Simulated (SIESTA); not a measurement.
# FeNi (Tetrataenite) in SIESTA: convergence with basis size

Input of the first run (basis size SZ); the others differ in this setting and in those tied to it:

The input FeNi.fdf:

```
SystemName                      Tetrataenite
SystemLabel                     FeNi
NumberOfSpecies                 2
NumberOfAtoms                   2
%block ChemicalSpeciesLabel
  1  28 Ni
  2  26 Fe
%endblock ChemicalSpeciesLabel

LatticeConstant                 1.0 Ang
%block LatticeVectors
     2.5330000000     0.0000000000     0.0000000000
     0.0000000000     2.5330000000     0.0000000000
     0.0000000000     0.0000000000     3.5820000000
%endblock LatticeVectors
AtomicCoordinatesFormat         Fractional
%block AtomicCoordinatesAndAtomicSpecies
     0.5003430000     0.4891860000     0.5032510000  1  Ni
     0.0034410000    -0.0071130000     0.0119550000  2  Fe
%endblock AtomicCoordinatesAndAtomicSpecies

%block kgrid.MonkhorstPack
    6   0   0  0.0
    0   6   0  0.0
    0   0   4  0.0
%endblock kgrid.MonkhorstPack
XC.Functional                   LDA
XC.Authors                      PW92
PAO.BasisSize                   SZ
PAO.EnergyShift                 0.002 Ry
Mesh.Cutoff                     800 Ry
Spin                            polarized
%block DM.InitSpin
    1   1.000
    2   3.000
%endblock DM.InitSpin
OccupationFunction              FD
ElectronicTemperature           0.05 eV
MaxSCFIterations                200
SCF.MustConverge                false
SCF.Mixer.Method                Pulay
SCF.Mixer.Weight                0.1
SCF.Mixer.History               10
SCF.DM.Tolerance                5.0e-05
SCF.H.Tolerance                 1.0e-03 eV
WriteForces                     true
Charge.Mulliken                 end
```

Potentials or basis: PseudoDojo 0.4 standard (LDA files), SZ (energy shift 0.002 Ry).

Command:

```bash
$ siesta < FeNi.fdf > FeNi.out 2>&1
```

The cell isn't the ideal one: atoms moved at random, drawn with an rms of 0.05 Å.

Hardware: 1 thread of Arm Neoverse V2, on a shared host.

The values tried are SZ, SZP, DZ, DZP, DZDP, TZP, TZDP, TZTP, loosest first. From which on does the largest force stay within 0.005 eV/Å of the tightest run that finished?

From TZDP on.

```
basis size  energy less the tightest run, at zero smearing (meV/atom)  pressure (GPa)  largest force (eV/Å)  largest site moment (μB)  SCF cycles  CPU time (s)  peak memory (GiB)
        SZ                                                    6261.01            4.65                 0.192                      2.44          12            17               0.22
       SZP                                                     636.85          -13.90                 0.241                      2.72          17            73               0.28
        DZ                                                     905.61          -25.50                 0.224                      2.63          12            25               0.23
       DZP                                                      99.57          -19.37                 0.224                      2.76          15            78                0.3
      DZDP                                                      40.13          -19.26                 0.233                      2.74          15           130               0.33
       TZP                                                      48.46          -19.72                 0.216                      2.75          15           110               0.33
      TZDP                                                      12.55          -19.07                 0.222                      2.72          15           160               0.37
      TZTP                                                       0.00          -18.75                 0.224                      2.73          15           240               0.42
```

Against the tightest run, the largest site moment stays within 0.02 μB from TZDP on. Not settled before the last step: the energy (to 1 meV/atom), the pressure (to 0.1 GPa). The tightest run that finished is the yardstick and may itself not be fully converged.

Caveat, for the tightest run too: the k mesh is coarse (spacing up to 0.44 Å⁻¹), so the values aren't converged; semicore shells carry a single zeta, which can move pressures by several GPa and volumes by a few percent; the basis of atomic orbitals isn't converged, which shifts pressures, moduli and gaps.
